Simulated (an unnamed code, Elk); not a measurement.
**Density of states of CdTe**

```cif
data_structure
_symmetry_space_group_name_H-M 'P 1'
_symmetry_Int_Tables_number 1
_cell_length_a 4.6333
_cell_length_b 4.6333
_cell_length_c 7.6024
_cell_angle_alpha 90.000
_cell_angle_beta 90.000
_cell_angle_gamma 120.000
_cell_volume 141.34
loop_
_atom_site_label
_atom_site_type_symbol
_atom_site_fract_x
_atom_site_fract_y
_atom_site_fract_z
_atom_site_occupancy
Cd1 Cd 0.33333 0.66667 0.00036 1
Cd2 Cd 0.66667 0.33333 0.50036 1
Te1 Te 0.33333 0.66667 0.37464 1
Te2 Te 0.66667 0.33333 0.87464 1
```

The runs use the primitive cell with vectors (4.633, 0.000, 0.000), (-2.317, 4.013, 0.000), (0.000, 0.000, 7.602) Å, to which the k mesh refers.

The cell is the one relaxed in the Materials Project (mp-12779), not relaxed further here; entries there can be hypothetical.

No spin–orbit coupling, which matters for the heavy atoms here.

All numbers below come from DFT, PBE, all-electron APW+lo, Dirac cores, scalar-relativistic bands in Elk 11.2.3 with local patches.

The runs use a Γ-centred 7×7×4 k mesh, Fermi–Dirac smearing of 0.0272 eV, R·Kmax = 8 on the mean sphere radius, lmax = 10, no spin polarisation; the unnamed code's LAPW agrees with Elk's plain run of this crystal within 0.15 eV in the gap (where the two part, Elk's levels and gaps are left out).

States per eV and cell, averaged over 0.6 eV, from -4.4 to 3.5 eV, with energies (bin centres) from the valence-band top; empty bins are left out. The partial columns, the largest 3 alone, are parts inside the muffin-tin spheres by angular momentum, or the part between the spheres (interstitial), summed over atoms of an element.

```csv
E (eV),total,interstitial,Te p,Cd s
-4.2,2.24,1.11,0.53,0.51
-3.6,2.85,1.38,0.69,0.59
-3.1,1.03,0.48,0.26,0.17
-2.5,1.86,0.97,0.60,0.09
-1.9,3.50,1.77,1.28,0.07
-1.3,4.94,2.33,2.03,0.04
-0.7,3.61,1.59,1.62,0.01
-0.2,0.72,0.29,0.35,0.00
1.0,0.01,0.00,0.00,0.00
1.6,0.10,0.04,0.02,0.02
2.2,1.24,0.61,0.18,0.26
2.7,3.82,1.96,0.56,0.76
3.3,1.65,0.86,0.28,0.31
```

(1) Which of the resolved shells contributes most in the top eV of the valence band?

Results:

(1) Te p, with 46 % of all states there; Cd p follows with 6 %.

Wall-clock times with 4 atoms in the input: unnamed code, 3.1 min on one thread (processor not recorded). The unnamed code was a development build.
